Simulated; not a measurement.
# LuN (Fm-3m): equation of state

Aim: energy against volume of LuN in PBE, for its equilibrium volume and stiffness.

All numbers are computed with an electronic-structure code; they aren't measurements. Logs are shortened: lines on timing, memory, paths and dates and some standing lists are left out, and cuts for length are marked.

## (1) The structure

Symmetry: Fm-3m, No. 225, cubic system. Conventional cell: a = 4.766 Å, b = 4.766 Å, c = 4.766 Å, α = 90.00°, β = 90.00°, γ = 90.00°. Lu (site symmetry m-3m) has 6 N at 2.38 Å as nearest neighbours. N (site symmetry m-3m) has 6 Lu at 2.38 Å as nearest neighbours.

## (2) Equation of state, PBE

Potentials or basis: all-electron LAPW, scalar-relativistic.

This step only gathers the single runs of the series.

What came out:

- Equilibrium volume: 13.50 Å³/atom
- Bulk modulus: 170 GPa
- Pressure derivative of the bulk modulus: 4.1

Energy against volume, from the lowest point:
```tsv
volume (Å³/atom)	energy (meV/atom)
12.720	26.25
12.991	10.76
13.262	2.23
13.532	0.00
13.803	3.45
14.074	12.03
14.344	25.26
```

Timing: the PBE equation of state behind this (2 atoms in its input) took 59 s on one thread of Intel Xeon 6975P-C (Granite Rapids). The host was shared with other jobs. The program was a development build.
